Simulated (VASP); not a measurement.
Runs of VASP 6.6.1 on BiClO. Symmetry: P4/nmm, No. 129, tetragonal system. Conventional cell: a = 3.886 Å, b = 3.886 Å, c = 7.349 Å, α = 90.00°, β = 90.00°, γ = 90.00°. Bi (site symmetry 4mm) has 4 O at 2.31 Å as nearest neighbours. Cl (site symmetry 4mm) has 5 Bi at 3.06 to 3.50 Å and 4 O at 3.24 Å and 4 Cl at 3.50 Å as nearest neighbours. O (site symmetry -4m2) is surrounded by 4 Bi at 2.31 Å. 

```csv
task,potentials or basis,cell,cutoff (eV),smearing,gap on the mesh (eV),pressure (GPa),largest force (eV/Å)
band structure,"VASP PAW PBE potentials, release 64 (Bi_d, Cl, O_s)",as given,400,fermi-dirac 0.05 eV,2.63,(a),0.39
band structure,"VASP PAW PBE potentials, release 64 (Bi_d, Cl_h, O_h)",as given,900,fermi-dirac 0.05 eV,2.63,-,-
relaxation of cell and atoms,"VASP PAW PBE potentials, release 54 (Bi_d, Cl, O)",relaxed,600,fermi-dirac 0.05 eV,2.59,0.1,0.01
single point,"VASP PAW PBE potentials, release 64 (Bi_d, Cl, O)",as given,520,gaussian 0.015 eV,2.63,4.2,0.39
```

Alike in all rows: level PBE; no spin polarisation; k mesh 7 × 7 × 4.

**Question.** Estimate the missing entries.

**Answer.** (a) 4.1.

Caveats: spin-orbit coupling is left out, which as a rule narrows the gap of such compounds by several tenths of an eV; an odd mesh through Γ misses points on the zone boundary, where band edges often lie (some runs); the cutoff is under 1.25 times the usual one of these potentials, so pressure, stress and relaxed cells hold a basis-set (Pulay) error (some runs).

A k mesh can miss the band edges, and the runs leave out spin-orbit coupling on Bi.

Wall times with 6 atoms in the input: PBE single point, 95 s; PBE band structure (2 runs), 6 to 16 min each; PBE cell relaxation, 17 min. They ran on one MPI rank of Intel Xeon Platinum 8259CL (Skylake/Cascade Lake). Launch command: `mpirun -np 1 vasp_std > vasp.out`. This isn't a like-for-like benchmark. The hosts were shared with other jobs, which can slow a run.
